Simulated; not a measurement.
What does the program print for the nuclei with this input?

The cell is a computed structure from the Materials Project (it need not be an observed phase).

```yaml
crystal:
  lattice:
    - [5.0147731019, 0.0, 0.0]
    - [-2.507386551, 4.3429209005, 0.0]
    - [0.0, 0.0, 8.57052819]
  atoms:
    - { symbol: K, position: [0.0, 0.0, 0.99805573] }
    - { symbol: K, position: [0.0, 0.0, 0.49805573] }
    - { symbol: Li, position: [0.3333333333, 0.6666666667, 0.80268257] }
    - { symbol: Li, position: [0.6666666667, 0.3333333333, 0.30268257] }
    - { symbol: Be, position: [0.6666666667, 0.3333333333, 0.69569173] }
    - { symbol: Be, position: [0.3333333333, 0.6666666667, 0.19569173] }
    - { symbol: F, position: [0.66550174, 0.0389182, 0.75167708] }
    - { symbol: F, position: [0.0389182, 0.37341646, 0.25167708] }
    - { symbol: F, position: [0.6666666667, 0.3333333333, 0.51453973] }
    - { symbol: F, position: [0.3333333333, 0.6666666667, 0.01453973] }
    - { symbol: F, position: [0.9610818, 0.62658354, 0.75167708] }
    - { symbol: F, position: [0.33449826, 0.9610818, 0.25167708] }
    - { symbol: F, position: [0.62658354, 0.66550174, 0.25167708] }
    - { symbol: F, position: [0.37341646, 0.33449826, 0.75167708] }
kpoints:
  mp_grid: { grid: [5, 5, 3] }
scf:
  occupations: { method: fermi_dirac, width: 0.02 }
hamiltonian:
  xc: r2scan
  pseudopotentials: { kind: paw, frozen_core: stored }
output:
  forces: true
  stress: true
  populations: true
  efg: { quadrupole_moments_barn: { K: 0.0603, Li: -0.0401, Be: 0.05288 } }
  write_density: true
  write_potential: true
  elf: true
  volumetric_format: npy
```

```sh
dft run input.yaml --threads 1 --pin off --max-ram 3072MiB --backend cpu --events-out ev --progress --plain --runs-dir out
```

Of the output, the block on the nuclei alone is shown; the set-up, the SCF iterations, energies, forces and stress are cut. One atom of each set with nearly equal values is shown.

```
--- PAW observables at the nuclei: V_zz in 10²¹ V/m², potentials from the cell's mean, atoms counted from 1 ---
  atom   1  K  V_zz =    -1.827442   η = 0.0000   by run symmetry: allowed   C_q = -2.6645 MHz
            electrostatic potential = -2062.318100 V   contact ρ = none
  atom   3  Li V_zz =    +0.058211   η = 0.0000   by run symmetry: allowed   C_q = -0.0564 MHz
            electrostatic potential = -166.947033 V   contact ρ = none
  atom   5  Be V_zz =    +0.046346   η = 0.0000   by run symmetry: allowed   C_q = +0.0593 MHz
            electrostatic potential = -238.240965 V   contact ρ = none
  atom   7  F  V_zz =    +5.517669   η = 0.0979   by run symmetry: allowed
            electrostatic potential = -734.320540 V   contact ρ = none
  atom   9  F  V_zz =    +5.741660   η = 0.0000   by run symmetry: allowed
            electrostatic potential = -734.290770 V   contact ρ = none
```

The run took 19 s of wall time (18 s of CPU time) and 0.86 GiB at its peak, on 1 thread of Intel Xeon Platinum 8375C CPU @ 2.90GHz (Ice Lake) (x86_64; 16 cores open to the job, memory cap 3.0 GiB, no GPU), a shared host with a load of 0.3 a core.
